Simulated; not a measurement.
# TePtSe under changes of volume

One of the cells (23.550 Å³/atom); the others are scaled copies at fixed shape and fractional positions:

```
Pt Te Se
1.0
     3.90767    0.00000    0.00000
    -1.95383    3.38414    0.00000
     0.00000    0.00000    5.34241
Pt Te Se
1 1 1
Direct
  0.33333 0.66667 0.99249
  0.00000 0.00000 0.25261
  0.66667 0.33333 0.75490
```

The cell comes from a database or a generator and needn't be the stable form of this composition.

| Item | Value |
| --- | --- |
| Program | unnamed code |
| Functional | PBEsol |
| Potentials or basis | built-in PAW |
| Cutoff | 420 eV (not typed: the program's choice for these potentials) |
| k mesh | 8 × 8 × 5 |
| Occupations | fermi-dirac, width 0.05 eV |
| Spin | no spin polarisation |

```tsv
volume (Å³/atom)	energy over the lowest point (meV/atom)	pressure (GPa)	largest force (eV/Å)
22.137	13.40	5.0	0.839
22.608	2.86	2.2	0.532
23.079	0.00	-0.2	0.251
23.550	3.94	-2.4	0.107
24.021	13.92	-4.3	0.283
24.492	?	?	?
24.962	49.23	-7.5	0.647
```

Q: What does the run at 24.492 Å³/atom give?

A: Energy over the lowest point 29.22 meV/atom; pressure -6.0 GPa; largest force 0.452 eV/Å.

Worked out: A Birch-Murnaghan fit of order 3 (a polynomial in V^(-2/3)) to the other rows has its minimum at 23.03 Å³/atom with B0 = V·E''(V) = 114 GPa and B' = 4.9 at fixed shape and positions, which overstates the stiffness. It gives 29.23 meV/atom at 24.492 Å³/atom, against the run's 29.22, and -dE/dV = -6.0 GPa, against -6.0.

Energies are extrapolated to zero smearing.

Caveats: the PAW data sets come from PBE, with cores solved anew for the run's functional, which leaves a small shift of forces and pressure.

Timing: 7 timed runs behind this (PBEsol single point; inputs of 3 atoms) needed 4.8 to 8.6 s of wall time each (median 5.6 s), on one thread of Intel Xeon at 2.3 GHz. Launch command: `dft run input.yaml --threads 1 --pin off --max-ram 3584MiB --backend cpu --events-out ev --progress --plain --runs-dir out`. The hosts were shared, and the program was a development build.
